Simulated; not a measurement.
# Stress against strain in BP

```yaml
crystal:
  lattice:
    - [0.00000, 2.26900, 2.26900]
    - [2.26900, 0.00000, 2.26900]
    - [2.26900, 2.26900, 0.00000]
  atoms:
    - { symbol: B, position: [0.00000, 0.00000, 0.00000] }
    - { symbol: P, position: [0.75000, 0.75000, 0.75000] }
```

Atoms are numbered in the order listed.

The geometry is COD entry 9008835, unchecked; take it as a test cell.

Method: DFT, LDA, all-electron LAPW, scalar-relativistic.

Numerical set-up: a Γ-centred 15×15×15 k mesh, Fermi–Dirac smearing of 0.05 eV, basis error target 1 meV/atom, no spin polarisation.

The strain is applied along the Cartesian axes of the cell as listed (the other components stay zero). Fractional coordinates are held (clamped ions).

σ is the change of stress from the unstrained cell, whose pressure is -5.24 GPa (positive in compression); in σ tension is positive, so slopes are stress–strain coefficients at that pressure.

Only quantities that a quadratic follows smoothly over the whole series are listed; rougher ones are left out.

| εxx = εyy | σzz (GPa) | σxx (GPa) |
| --- | --- | --- |
| -0.0300 | -4.70 | -13.62 |
| -0.0100 | -1.40 | -4.17 |
| 0.0000 | 0.00 | 0.00 |
| 0.0100 | 1.26 | 3.84 |
| 0.0200 | 2.38 | 7.36 |
| 0.0300 | 3.38 | 10.58 |

(1) Fit the series and read off the stiffness at zero strain.

(2) One run, at εxx = εyy = -0.0200, is withheld. Predict its row.

## Answers

(1) Least-squares fits y = p0 + p1 x + p2 x² to the rows give σzz (GPa): p1 = 134, p2 = -740; σxx (GPa): p1 = 403, p2 = -1700. So 2 C12 = 134 GPa and C11 + C12 = 403 GPa.

(2) The fits give -2.98, -8.74; the run gave -2.97, -8.70.

Cost: 7 timed runs behind this (inputs of 2 atoms) needed 19 to 37 s of wall time each (median 35 s), on one thread of Arm Neoverse V1 or Arm Neoverse V2. Launch command: `dft run input.yaml --threads 1 --pin off --max-ram 3072MiB --backend cpu --events-out ev --progress --plain --runs-dir out`. The hosts were shared, and the program was a development build.
